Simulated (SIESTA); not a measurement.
## TiSe under changes of volume

One of the cells (17.399 Å³/atom); the others are scaled copies at fixed shape and fractional positions:

```
Se Ti
1.0
     3.58257    0.00000    0.00000
    -1.79129    3.10260    0.00000
     0.00000    0.00000    6.26119
Se Ti
2 2
Direct
  0.66667 0.33333 0.75000
  0.33333 0.66667 0.25000
  0.00000 0.00000 0.50000
  0.00000 0.00000 0.00000
```

| Item | Value |
| --- | --- |
| Program | SIESTA 5.4.2 |
| Functional | PBE |
| Potentials or basis | PseudoDojo 0.4 standard (PBE files) |
| Basis | DZP (energy shift 0.002 Ry) |
| Grid cutoff | 800 Ry |
| Energy shift | 0.002 Ry |
| k mesh | 9 × 9 × 5 |
| Occupations | fermi-dirac, width 0.05 eV |
| Spin | no spin polarisation |

| volume (Å³/atom) | energy over the lowest point (meV/atom) | pressure (GPa) |
| --- | --- | --- |
| 16.034 | 129.88 | 20.0 |
| 16.375 | ? | ? |
| 16.716 | 60.93 | 12.8 |
| 17.399 | 19.26 | 7.1 |
| 17.740 | 7.06 | 4.6 |
| 18.081 | 0.00 | 2.3 |

Q: What does the run at 16.375 Å³/atom give?

A: Energy over the lowest point 91.58 meV/atom; pressure 16.2 GPa.

Worked out: A Birch-Murnaghan fit of order 3 (a polynomial in V^(-2/3)) to the other rows has its minimum at 18.45 Å³/atom, just outside them, with B0 = V·E''(V) = 105 GPa and B' = 4.2 at fixed shape and positions, which overstates the stiffness. It gives 91.65 meV/atom at 16.375 Å³/atom, against the run's 91.58, and -dE/dV = 16.1 GPa, against 16.2.

Energies are extrapolated to zero smearing.

Caveats: semicore shells carry a single zeta, which can move pressures by several GPa and volumes by a few percent; the basis of atomic orbitals isn't converged, which shifts pressures, moduli and gaps.

Run times: 6 timed runs behind this (PBE single point; inputs of 4 atoms) took 2 to 2.4 min of wall time each (median 2.1 min), on one thread of Arm Neoverse V1. Launch command of the longest: `siesta < TiSe.fdf > TiSe.out 2>&1`. The hosts were shared with other jobs.
